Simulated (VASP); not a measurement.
# CsI (Fm-3m) in VASP: a series of runs

One crystal, CsI, is run at these levels: PBEsol; tasks: single point.

All numbers are computed with VASP 6.6.1; they aren't measurements. Logs are shortened: lines on timing, memory, paths and dates and some standing lists are left out, and cuts for length are marked.

### 1 The structure

The structure is cubic, space group Fm-3m (No. 225). Conventional cell: a = 7.810 Å, b = 7.810 Å, c = 7.810 Å, α = 90.00°, β = 90.00°, γ = 90.00°. Cs (site symmetry m-3m) is surrounded by 6 I at 3.91 Å. I (site symmetry m-3m) is surrounded by 6 Cs at 3.91 Å.

The cell comes from a database or a generator and needn't be the stable form of this composition.

### 2 Single point, PBEsol

The input, INCAR:

```
SYSTEM = CsI
PREC     = Accurate       ! precision mode
ENCUT    = 520            ! plane-wave cutoff, eV
EDIFF    = 1E-7           ! SCF threshold, eV
ISMEAR   = 0              ! smearing method
SIGMA    = 0.1            ! smearing width, eV
LREAL    = .FALSE.        ! projectors in reciprocal space
LASPH    = .TRUE.         ! aspherical terms in the spheres
NELM     = 60             ! most SCF steps
ALGO     = Normal         ! electronic algorithm
ISIF     = 2              ! what is computed and relaxed
LWAVE    = .FALSE.        ! write WAVECAR
LCHARG   = .FALSE.        ! write CHGCAR
GGA      = PS             ! functional
NBANDS   = 15             ! bands
```

The input, KPOINTS:

```
Automatic mesh
0
G
  4 4 4
  0 0 0
```

The input, POSCAR:

```
CsI
1.0
    0.0000000000      3.9050812520      3.9050812520
    3.9050812520      0.0000000000      3.9050812520
    3.9050812520      3.9050812520      0.0000000000
Cs I
1 1
Direct
    0.0000000000      0.0000000000      0.0000000000
    0.5000000000      0.5000000000      0.5000000000
```

Potentials or basis: VASP PAW PBE potentials, release 64 (Cs_sv, I).

Run with:

```console
$ cat potpaw_PBE.64/Cs_sv/POTCAR potpaw_PBE.64/I/POTCAR > POTCAR
$ mpirun -np 1 vasp_std > vasp.out
```

OUTCAR:

```text
SYSTEM = CsI
   PREC = Accurate
   ENCUT = 520
   EDIFF = 1E-7
   ISMEAR = 0
   LREAL = .FALSE.
   LASPH = .TRUE.
   NELM = 60
   ISIF = 2
   GGA = PS

 ion  position               nearest neighbor table
   1  0.000  0.000  0.000-
   2  0.500  0.500  0.500-

  LATTYP: Found a face centered cubic cell.
 ALAT       =     7.8101625040

  Lattice vectors:

 A1 = (   0.0000000000,   3.9050812520,   3.9050812520)
 A2 = (   3.9050812520,   0.0000000000,   3.9050812520)
 A3 = (   3.9050812520,   3.9050812520,   0.0000000000)

Analysis of symmetry for initial positions (statically):
=====================================================================
 Subroutine PRICEL returns:
 Original cell was already a primitive cell.

 Routine SETGRP: Setting up the symmetry group for a
 face centered cubic supercell.

 Subroutine GETGRP returns: Found 48 space group operations
 (whereof 48 operations were pure point group operations)
 out of a pool of 48 trial point group operations.

The static configuration has the point symmetry O_h .

Analysis of symmetry for dynamics (positions and initial velocities):
=====================================================================
 Subroutine PRICEL returns:
 Original cell was already a primitive cell.

 Routine SETGRP: Setting up the symmetry group for a
 face centered cubic supercell.

 Subroutine GETGRP returns: Found 48 space group operations
 (whereof 48 operations were pure point group operations)
 out of a pool of 48 trial point group operations.

The dynamic configuration has the point symmetry O_h .

 Subroutine INISYM returns: Found 48 space group operations
 (whereof 48 operations are pure point group operations),
 and found     1 'primitive' translations

----------------------------------------------------------------------------------------

                                     Primitive cell

  volume of cell :     119.1023

  direct lattice vectors                    reciprocal lattice vectors
     0.000000000  3.905081252  3.905081252    -0.128038309  0.128038309  0.128038309
     3.905081252  0.000000000  3.905081252     0.128038309 -0.128038309  0.128038309
     3.905081252  3.905081252  0.000000000     0.128038309  0.128038309 -0.128038309

  length of vectors
     5.522618869  5.522618869  5.522618869     0.221768856  0.221768856  0.221768856

  position of ions in fractional coordinates (direct lattice)
     0.000000000  0.000000000  0.000000000
     0.500000000  0.500000000  0.500000000

  ion indices of the primitive-cell ions
   primitive index   ion index
                 1           1
                 2           2

----------------------------------------------------------------------------------------

 KPOINTS: Automatic mesh

Automatic generation of k-mesh.
 Grid dimensions read from file:
 generate k-points for:    4    4    4

 Generating k-lattice:

  Cartesian coordinates                     Fractional coordinates (reciprocal lattice)
    -0.032009577  0.032009577  0.032009577     0.250000000  0.000000000  0.000000000
     0.032009577 -0.032009577  0.032009577     0.000000000  0.250000000  0.000000000
     0.032009577  0.032009577 -0.032009577     0.000000000  0.000000000  0.250000000

  Length of vectors
     0.055442214  0.055442214  0.055442214

  Shift w.r.t. Gamma in fractional coordinates (k-lattice)
     0.000000000  0.000000000  0.000000000

 Subroutine IBZKPT returns following result:
 ===========================================

 Found      8 irreducible k-points:

 Following reciprocal coordinates:
            Coordinates               Weight
  0.000000  0.000000  0.000000      1.000000
  0.250000  0.000000  0.000000      8.000000
  0.500000  0.000000  0.000000      4.000000
  0.250000  0.250000  0.000000      6.000000
  0.500000  0.250000  0.000000     24.000000
 -0.250000  0.250000  0.000000     12.000000
  0.500000  0.500000  0.000000      3.000000
 -0.250000  0.500000  0.250000      6.000000
   k-points           NKPTS =      8   k-points in BZ     NKDIM =      8   number of bands    NBANDS=     15
   number of dos      NEDOS =    301   number of ions     NIONS =      2
   total plane-waves  NPLWV =  74088
   dimension x,y,z NGX =    42 NGY =   42 NGZ =   42
   dimension x,y,z NGXF=    84 NGYF=   84 NGZF=   84
   ions per type =               1   1
   NGX,Y,Z   is equivalent  to a cutoff of  12.64, 12.64, 12.64 a.u.
   NGXF,Y,Z  is equivalent  to a cutoff of  25.29, 25.29, 25.29 a.u.
 SYSTEM =  CsI
   PREC   = accura    normal or accurate (medium, high low for compatibility)
   ISTART =      0    job   : 0-new  1-cont  2-samecut
   ICHARG =      2    charge: 1-file 2-atom 10-const
   ISPIN  =      1    spin polarized calculation?
   LNONCOLLINEAR =      F non collinear calculations
   LSORBIT =      F    spin-orbit coupling
   LASPH  =      T    aspherical Exc in radial PAW
   ENCUT  =  520.0 eV  38.22 Ry    6.18 a.u.  10.27 10.27 10.27*2*pi/ulx,y,z
   NELM   =     60;   NELMIN=  2; NELMDL= -5     # of ELM steps
   EDIFF  = 0.1E-06   stopping-criterion for ELM
   LREAL  =      F    real-space projection
   EDIFFG = 0.1E-05   stopping-criterion for IOM
   NSW    =      0    number of steps for IOM
   IBRION =     -1    ionic relax: 0-MD 1-quasi-New 2-CG
   NFREE  =      0    steps in history (QN), initial steepest desc. (CG)
   ISIF   =      2    stress and relaxation
   ISYM   =      2    0-nonsym 1-usesym 2-fastsym
   POTIM  = 0.5000    time-step for ionic-motion
   TEBEG  =    0.0;   TEEND  =   0.0 temperature during run
   PSTRESS=    0.0 pullay stress
   NELECT =      16.0000    total number of electrons
   NUPDOWN=      -1.0000    fix difference up-down
   EMIN   =  10.00;   EMAX   =-10.00  energy-range for DOS
   EFERMI =   0.00;   METHOD = LEGACY
   ISMEAR =     0;   SIGMA  =   0.10  broadening in eV -4-tet -1-fermi 0-gaus
   EFERMI_NEDOS =   21; number of points for ismear=-14 and -15
   IALGO  =     38    algorithm
   IMIX   =      4    mixing-type and parameters
     AMIX     =   0.40;   BMIX     =  1.00
     AMIX_MAG =   1.60;   BMIX_MAG =  1.00
  volume/ion in A,a.u.               =      59.55       401.87
  Fermi-wavevector in a.u.,A,eV,Ry     =   0.838445  1.584432  9.564767  0.702991
  Thomas-Fermi vector in A             =   1.952501
   LORBIT       =      0    0 simple, 1 ext, 2 COOP (PROOUT), +10 PAW based schemes
   GGA     = PS    functional components
   LHFCALC =     F    Hartree Fock is set to
   AEXX    =    0.0000 exact exchange contribution
   IVDW    =     0    specifies the selected vdW correction
   LEPSILON=     F    determine dielectric tensor
   LRPA    =     F    only Hartree local field effects (RPA)
 non-spin polarized calculation
 Gauss-broadening in eV      SIGMA  =   0.10
  energy-cutoff  :      520.00
  volume of cell :      119.10
 maximum number of plane-waves:      3250
 NGX is ok and might be reduce to    42
   NGX = 21   NGY = 21   NGZ = 21

 number of electron      15.9999997 magnetization

 Free energy of the ion-electron system (eV)
  ---------------------------------------------------
  ext. energy  EPLUGINS =         0.00000000
  ---------------------------------------------------
  free energy    TOTEN  =        -5.75449990 eV

  energy without entropy =       -5.75449990  energy(sigma->0) =       -5.75449990

 E-fermi :  -0.3689     XC(G=0):  -6.8740

 val. band max:       -0.8503521758   @ k =   0.0000   0.0000   0.0000
 cond. band min:       2.9261355329   @ k =   0.0000   0.0000   0.0000
 fundamental gap:      3.7764877086
 Fermi energy:        -0.3688544575

 k-point     1 :       0.0000    0.0000    0.0000
  band No.  band energies     occupation
      1     -20.7963      2.00000
      2     -11.0684      2.00000
      3      -7.5752      2.00000
      4      -7.5752      2.00000
      5      -7.5752      2.00000
      6      -0.8504      2.00000
      7      -0.8504      2.00000
      8      -0.8504      2.00000
      9       2.9261      0.00000
     10       4.7638      0.00000
     11       4.7638      0.00000
     12       4.7638      0.00000
     13       5.3090      0.00000
     14       5.3090      0.00000
     15       7.8567      0.00000

 k-point     2 :       0.2500    0.0000    0.0000
  band No.  band energies     occupation
      1     -20.7926      2.00000
      2     -11.0874      2.00000
      3      -7.5770      2.00000
      4      -7.5770      2.00000
      5      -7.5555      2.00000
      6      -1.2968      2.00000
      7      -1.0267      2.00000
      8      -1.0267      2.00000
      9       3.9767      0.00000
     10       4.7980      0.00000
     11       5.3310      0.00000
     12       5.3310      0.00000
     13       6.1027      0.00000
     14       6.1027      0.00000
     15       8.9330      0.00000

 k-point     3 :       0.5000    0.0000    0.0000
  band No.  band energies     occupation
      1     -20.7889      2.00000
      2     -11.1062      2.00000
      3      -7.5787      2.00000
      4      -7.5787      2.00000
      5      -7.5359      2.00000
      6      -1.6405      2.00000
      7      -1.1857      2.00000
      8      -1.1857      2.00000
      9       4.9086      0.00000
     10       5.4210      0.00000
     11       6.4659      0.00000
     12       6.4659      0.00000
     13       7.3061      0.00000
     14       7.3061      0.00000
     15       7.8954      0.00000

 k-point     4 :       0.2500    0.2500    0.0000
  band No.  band energies     occupation
      1     -20.7915      2.00000
      2     -11.0738      2.00000
      3      -7.6076      2.00000
      4      -7.6076      2.00000
      5      -7.5731      2.00000
      6      -1.3512      2.00000
      7      -0.9177      2.00000
      8      -0.9177      2.00000
      9       3.9431      0.00000
     10       4.0267      0.00000
     11       5.6460      0.00000
     12       5.9488      0.00000
     13       5.9488      0.00000
     14       6.8653      0.00000
     15       8.6976      0.00000

 k-point     5 :       0.5000    0.2500    0.0000
  band No.  band energies     occupation
      1     -20.7879      2.00000
      2     -11.0724      2.00000
      3      -7.6538      2.00000
      4      -7.6099      2.00000
      5      -7.5943      2.00000
      6      -1.3541      2.00000
      7      -1.1286      2.00000
      8      -1.0695      2.00000
      9       4.2770      0.00000
     10       5.2070      0.00000
     11       6.3634      0.00000
     12       6.5322      0.00000
     13       6.5746      0.00000
     14       6.9233      0.00000
     15       7.6354      0.00000

 k-point     6 :      -0.2500    0.2500    0.0000
  band No.  band energies     occupation
      1     -20.7890      2.00000
      2     -11.0861      2.00000
      3      -7.6482      2.00000
      4      -7.5793      2.00000
      5      -7.5507      2.00000
      6      -1.4821      2.00000
      7      -1.1700      2.00000
      8      -1.0190      2.00000
      9       4.7593      0.00000
     10       4.8709      0.00000
     11       5.7880      0.00000
     12       5.9553      0.00000
     13       6.6928      0.00000
     14       7.6268      0.00000
     15       7.7869      0.00000

 k-point     7 :       0.5000    0.5000    0.0000
  band No.  band energies     occupation
      1     -20.7868      2.00000
      2     -11.0378      2.00000
      3      -7.7376      2.00000
      4      -7.6405      2.00000
      5      -7.6405      2.00000
      6      -1.1518      2.00000
      7      -0.9500      2.00000
      8      -0.9500      2.00000
      9       3.5603      0.00000
     10       4.9237      0.00000
     11       6.0866      0.00000
     12       6.4382      0.00000
     13       6.9111      0.00000
     14       7.4640      0.00000
     15       7.4640      0.00000

 k-point     8 :      -0.2500    0.5000    0.2500
  band No.  band energies     occupation
      1     -20.7867      2.00000
      2     -11.0581      2.00000
      3      -7.6890      2.00000
      4      -7.6890      2.00000
      5      -7.5580      2.00000
      6      -1.2788      2.00000
      7      -1.0769      2.00000
      8      -1.0769      2.00000
      9       4.7874      0.00000
     10       4.7874      0.00000
     11       5.7561      0.00000
     12       5.8740      0.00000
     13       7.4903      0.00000
     14       7.7569      0.00000
     15       8.0300      0.00000

------------------------ aborting loop because EDIFF is reached ----------------------------------------

  FORCE on cell =-STRESS in cart. coord.  units (eV):
  Direction    XX          YY          ZZ          XY          YZ          ZX
  --------------------------------------------------------------------------------------
  -------------------------------------------------------------------------------------
  Total       -0.4004185     -0.4004185     -0.4004185      0.0000000     -0.0000000      0.0000000
  in kB       -5.3864726     -5.3864726     -5.3864726      0.0000000     -0.0000000      0.0000000
  external PRESSURE =      -5.3864726 kB  Pullay stress =       0.0000000 kB

 VOLUME and BASIS-vectors are now :
 -----------------------------------------------------------------------------
  energy-cutoff  :      520.00
  volume of cell :      119.10
      direct lattice vectors                 reciprocal lattice vectors
     0.000000000  3.905081252  3.905081252    -0.128038309  0.128038309  0.128038309
     3.905081252  0.000000000  3.905081252     0.128038309 -0.128038309  0.128038309
     3.905081252  3.905081252  0.000000000     0.128038309  0.128038309 -0.128038309

 POSITION                                       TOTAL-FORCE (eV/Angst)
 -----------------------------------------------------------------------------------
      0.00000      0.00000      0.00000         0.000000      0.000000      0.000000
      3.90508      3.90508      3.90508        -0.000000     -0.000000     -0.000000
 -----------------------------------------------------------------------------------
    total drift:                               -0.000000     -0.000000     -0.000000

  FREE ENERGIE OF THE ION-ELECTRON SYSTEM (eV)
  ---------------------------------------------------
  free  energy   TOTEN  =        -5.7544998991 eV

  energy  without entropy=       -5.7544998991  energy(sigma->0) =       -5.75449990
```

Wall time 16 s (1 thread of Intel Xeon Platinum 8488C (Sapphire Rapids), shared host); peak memory 0.25 GiB.

What came out:

| Property | Result |
| --- | --- |
| Free energy | -5.7545 eV |
| Pressure | -0.5 GPa |
| Band gap on the k mesh | 3.78 eV, direct |

Caveat: the PAW data sets were made with another functional, which shifts forces and pressure a little; spin-orbit coupling is left out, which moves the levels of the heavy elements. PBEsol gaps usually lie below the measured ones, often by a third to a half.

### 3 Single point, PBEsol

This run uses another cell than the first one, of 55.69 Å³/atom, 0.935 times its volume.

The input, INCAR:

```
PREC     = Accurate       # precision mode
ENCUT    = 520            # plane-wave cutoff, eV
EDIFF    = 1E-6           # SCF threshold, eV
ISMEAR   = 0              # smearing method
SIGMA    = 0.02           # smearing width, eV
LREAL    = False          # projectors in reciprocal space
LASPH    = True           # aspherical terms in the spheres
NELM     = 100            # most SCF steps
ALGO     = Normal         # electronic algorithm
ISIF     = 2              # what is computed and relaxed
LWAVE    = False          # write WAVECAR
LCHARG   = False          # write CHGCAR
GGA      = PS             # functional
NBANDS   = 15             # bands
```

The input, KPOINTS:

```
regular mesh
0
Gamma
  6 6 6
```

The input, POSCAR:

```
CsI
1.0
    0.0000000000      3.8187950909      3.8187950909
    3.8187950909      0.0000000000      3.8187950909
    3.8187950909      3.8187950909      0.0000000000
Cs I
1 1
Direct
    0.0000000000      0.0000000000      0.0000000000
    0.5000000000      0.5000000000      0.5000000000
```

Potentials or basis: VASP PAW PBE potentials, release 64 (Cs_sv, I).

Run with:

```console
$ cat potpaw_PBE.64/Cs_sv/POTCAR potpaw_PBE.64/I/POTCAR > POTCAR
$ mpirun -np 1 vasp_std > vasp.out
```

Run time: 47 s. Hardware: 1 thread of AMD EPYC 7R43 (Zen 3), shared host; peak memory 0.21 GiB.

Results (log left out):

| Item | Value |
| --- | --- |
| Free energy | -5.7675 eV |
| Pressure | 0.0 GPa |
| Band gap on the k mesh | 3.90 eV, direct |

Levels at points of the mesh, in eV from the valence-band top:
```tsv
k point	band 4	band 5	band 6	band 7	band 8	band 9	band 10	band 11	band 12	band 13
(0.00, 0.00, 0.00)	-6.61	-6.61	0.00	0.00	0.00	3.90	5.59	5.59	5.59	6.19
(0.50, 0.00, 0.00)	-6.61	-6.55	-0.90	-0.40	-0.40	5.87	6.42	7.45	7.45	8.30
(0.50, 0.50, 0.00)	-6.69	-6.69	-0.30	-0.09	-0.09	4.31	5.97	7.03	7.50	8.01
```

Caveat: the PAW data sets were made with another functional, which shifts forces and pressure a little; spin-orbit coupling is left out, which moves the levels of the heavy elements. A hybrid or GW would open this gap; PBEsol tends to underestimate it.
